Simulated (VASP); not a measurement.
Here is a VASP 6.6.1 calculation.

The input INCAR:

```
SYSTEM = HCl
  PREC = Accurate
  ENCUT = 520
  EDIFF = 1E-7
  ISMEAR = 0
  SIGMA = 0.15
  LREAL = .False.
  LASPH = .True.
  NELM = 100
  ALGO = Fast
  ISIF = 2
  LWAVE = .False.
  LCHARG = .False.
  GGA = PE
  IVDW = 12
  NBANDS = 11
```

KPOINTS

```
Automatic mesh
0
Gamma
  16 16 16
  0 0 0
```

File POSCAR:

```
HCl
1.0
    0.0000000000      2.7375000000      2.7375000000
    2.7375000000      0.0000000000      2.7375000000
    2.7375000000      2.7375000000      0.0000000000
H Cl
1 1
Direct
    0.0000000000      0.0000000000      0.0000000000
    0.5000000000      0.5000000000      0.5000000000
```

Potentials or basis: VASP PAW PBE potentials, release 64 (H, Cl).

Command:

```bash
$ cat potpaw_PBE.64/H/POTCAR potpaw_PBE.64/Cl/POTCAR > POTCAR
$ mpirun -np 1 vasp_std > vasp.out
```

**Question.** Predict the dispersion energy per atom.

**Answer.** -0.102 eV.

**Question.** Predict the pressure.

**Answer.** -9.8 GPa.

**Question.** Estimate the band gap on the k mesh.

**Answer.** None (metal or under the smearing width).

Caveat: pairwise dispersion overbinds metals, which lowers pressure and volume.

Cost: the PBE+D3(BJ) single point behind this (2 atoms in its input) took 32 s of wall time on one MPI rank of Intel Xeon 6975P-C (Granite Rapids). The host was shared, so the time is rough.
